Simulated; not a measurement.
The system is SnAs.

```
Sn As
1.0
     0.00000    2.84050    2.84050
     2.84050    0.00000    2.84050
     2.84050    2.84050    0.00000
Sn As
1 1
Cartesian
  0.0000 0.0000 0.0000
  2.8405 2.8405 2.8405
```

Base run:

| Item | Value |
| --- | --- |
| Program | unnamed code |
| Functional | PBEsol |
| Potentials or basis | built-in PAW |
| Cutoff | 420 eV |
| Density cutoff | 1680 eV |
| k mesh | 8 × 8 × 8 |
| Occupations | fermi-dirac, width 0.05 eV |
| Spin | no spin polarisation |

Its results: band gap on the k mesh none (metal or under the smearing width); pressure 1.4 GPa.

The run is repeated on the same cell with these changes: functional from PBEsol to r2SCAN; cutoff from 420 eV to 500 eV; density cutoff from 1680 eV to 2000 eV. What comes out?

Band gap on the k mesh none (metal or under the smearing width); pressure 2.9 GPa.

Caveats: the PAW data sets come from PBE, with cores solved anew for the run's functional, which leaves a small shift of forces and pressure.

Not every run made on this cell is shown here.

Wall time of the runs with 2 atoms in the input: PBEsol band structure, 2.4 s on 2 threads of Arm Neoverse V1; r2SCAN band structure, 4.8 s on 2 threads of Arm Neoverse V2. This isn't a like-for-like benchmark. The hosts were shared with other jobs. The program was a development build.
